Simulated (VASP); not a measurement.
# WO3 (Pm-3m) in VASP: notebook, part 2 of 2

VASP 6.6.1. Earlier steps stand in the parts before.

### 3 Single point, PBE

This run uses another cell than the first one, of 14.00 Å³/atom, 1.016 times its volume.

Input file INCAR:

```
SYSTEM = WO3
PREC = Accurate ; ENCUT = 520
EDIFF = 1E-7 ; ISMEAR = 0
SIGMA = 0.01 ; LREAL = .False.
LASPH = .True. ; NELM = 100
ALGO = Normal ; ISIF = 2
LWAVE = .False. ; LCHARG = .False.
GGA = PE ; NBANDS = 24
```

Input file KPOINTS:

```
regular mesh
0
Gamma
  8 8 8
  0 0 0
```

Input file POSCAR:

```
WO3
1.0
    3.8261309315      0.0000000000      0.0000000000
    0.0000000000      3.8261309315      0.0000000000
    0.0000000000      0.0000000000      3.8261309315
W O
1 3
Direct
    0.0000000000      0.0000000000      0.0000000000
    0.0000000000      0.0000000000      0.5000000000
    0.0000000000      0.5000000000      0.0000000000
    0.5000000000      0.0000000000      0.0000000000
```

Potentials or basis: VASP PAW PBE potentials, release 64 (W_sv, O).

On the command line:

```console
$ cat potpaw_PBE.64/W_sv/POTCAR potpaw_PBE.64/O/POTCAR > POTCAR
$ mpirun -np 1 vasp_std > vasp.out
```

OUTCAR:

```text
SYSTEM = WO3
   PREC = Accurate
   ENCUT = 520
   EDIFF = 1E-7
   ISMEAR = 0
   LREAL = .False.
   LASPH = .True.
   NELM = 100
   ISIF = 2
   GGA = PE

 ion  position               nearest neighbor table
   1  0.000  0.000  0.000-   2 1.91   3 1.91   4 1.91   2 1.91   3 1.91   4 1.91
   2  0.000  0.000  0.500-   1 1.91   1 1.91
   3  0.000  0.500  0.000-   1 1.91   1 1.91
   4  0.500  0.000  0.000-   1 1.91   1 1.91

  LATTYP: Found a simple cubic cell.
 ALAT       =     3.8261309315

  Lattice vectors:

 A1 = (   3.8261309315,   0.0000000000,   0.0000000000)
 A2 = (   0.0000000000,   3.8261309315,   0.0000000000)
 A3 = (   0.0000000000,   0.0000000000,   3.8261309315)

Analysis of symmetry for initial positions (statically):
=====================================================================
 Subroutine PRICEL returns:
 Original cell was already a primitive cell.

 Routine SETGRP: Setting up the symmetry group for a
 simple cubic supercell.

 Subroutine GETGRP returns: Found 48 space group operations
 (whereof 48 operations were pure point group operations)
 out of a pool of 48 trial point group operations.
[... 167 lines left out ...]

 E-fermi :   1.6967     XC(G=0):  -9.6404

 val. band max:        1.4930617112   @ k =   0.5000   0.5000   0.5000
 cond. band min:       2.0957254703   @ k =   0.0000   0.0000   0.0000
 fundamental gap:      0.6026637591
 Fermi energy:         1.6967119569

 k-point     1 :       0.0000    0.0000    0.0000
  band No.  band energies     occupation
      1     -73.4531      2.00000
      2     -37.5962      2.00000
      3     -37.5962      2.00000
      4     -37.5962      2.00000
      5     -16.8812      2.00000
      6     -16.1044      2.00000
[... 637 lines left out ...]
     23      13.8097      0.00000
     24      14.3903      0.00000

 [... further k-points ...]

------------------------ aborting loop because EDIFF is reached ----------------------------------------

  FORCE on cell =-STRESS in cart. coord.  units (eV):
  Direction    XX          YY          ZZ          XY          YZ          ZX
  --------------------------------------------------------------------------------------
  -------------------------------------------------------------------------------------
  Total        0.5364550      0.5364550      0.5364550      0.0000000     -0.0000000      0.0000000
  in kB       15.3449107     15.3449107     15.3449107      0.0000000     -0.0000000      0.0000000
  external PRESSURE =      15.3449107 kB  Pullay stress =       0.0000000 kB

 VOLUME and BASIS-vectors are now :
 -----------------------------------------------------------------------------
  energy-cutoff  :      520.00
  volume of cell :       56.01
      direct lattice vectors                 reciprocal lattice vectors
     3.826130931  0.000000000  0.000000000     0.261360632  0.000000000  0.000000000
     0.000000000  3.826130931  0.000000000     0.000000000  0.261360632  0.000000000
     0.000000000  0.000000000  3.826130931     0.000000000  0.000000000  0.261360632

 POSITION                                       TOTAL-FORCE (eV/Angst)
 -----------------------------------------------------------------------------------
      0.00000      0.00000      0.00000         0.000000      0.000000      0.000000
      0.00000      0.00000      1.91307         0.000000      0.000000      0.000000
      0.00000      1.91307      0.00000         0.000000      0.000000      0.000000
      1.91307      0.00000      0.00000         0.000000      0.000000      0.000000
 -----------------------------------------------------------------------------------
    total drift:                               -0.000000      0.000000     -0.000000

  FREE ENERGIE OF THE ION-ELECTRON SYSTEM (eV)
  ---------------------------------------------------
  free  energy   TOTEN  =       -36.3385967387 eV

  energy  without entropy=      -36.3385967387  energy(sigma->0) =      -36.33859674
```

OSZICAR:

```text
N       E                     dE             d eps       ncg     rms          rms(c)
DAV:   1     0.287859132869E+03    0.28786E+03   -0.16867E+04  1680   0.137E+03
DAV:   2    -0.289079399479E+02   -0.31677E+03   -0.29633E+03  2096   0.396E+02
DAV:   3    -0.456819734114E+02   -0.16774E+02   -0.16667E+02  2112   0.927E+01
DAV:   4    -0.458539930668E+02   -0.17202E+00   -0.17201E+00  1832   0.107E+01
DAV:   5    -0.458560881054E+02   -0.20950E-02   -0.20950E-02  2120   0.115E+00    0.459E+01
DAV:   6    -0.369025946774E+02    0.89535E+01   -0.26500E+01  1768   0.501E+01    0.952E+00
DAV:   7    -0.365284254524E+02    0.37417E+00   -0.26878E+00  1744   0.152E+01    0.123E+01
DAV:   8    -0.364940945043E+02    0.34331E-01   -0.69008E-01  1824   0.107E+01    0.658E+00
DAV:   9    -0.363414439365E+02    0.15265E+00   -0.14038E-01  1800   0.476E+00    0.149E+00
DAV:  10    -0.363404848016E+02    0.95913E-03   -0.73853E-03  2072   0.636E-01    0.934E-01
DAV:  11    -0.363397800078E+02    0.70479E-03   -0.11850E-02  1960   0.768E-01    0.285E-01
DAV:  12    -0.363385981367E+02    0.11819E-02   -0.27947E-03  1800   0.467E-01    0.275E-02
DAV:  13    -0.363385979026E+02    0.23410E-06   -0.11594E-04  1792   0.108E-01    0.205E-02
DAV:  14    -0.363385967297E+02    0.11728E-05   -0.84559E-06  1848   0.251E-02    0.202E-02
DAV:  15    -0.363385967387E+02   -0.89358E-08   -0.47149E-07  1824   0.684E-03
   1 F= -.36338597E+02 E0= -.36338597E+02  d E =0.000000E+00
```

Wall time 18 s (1 thread of Intel Xeon 6975P-C (Granite Rapids), shared host); peak memory 0.18 GiB.

Results:

```
Free energy            : -36.3386 eV
Pressure               : 1.5 GPa
Band gap on the k mesh : 0.60 eV, indirect (least direct gap 1.66 eV)
```

Caveat: spin-orbit coupling is left out, which moves the levels of the heavy elements.
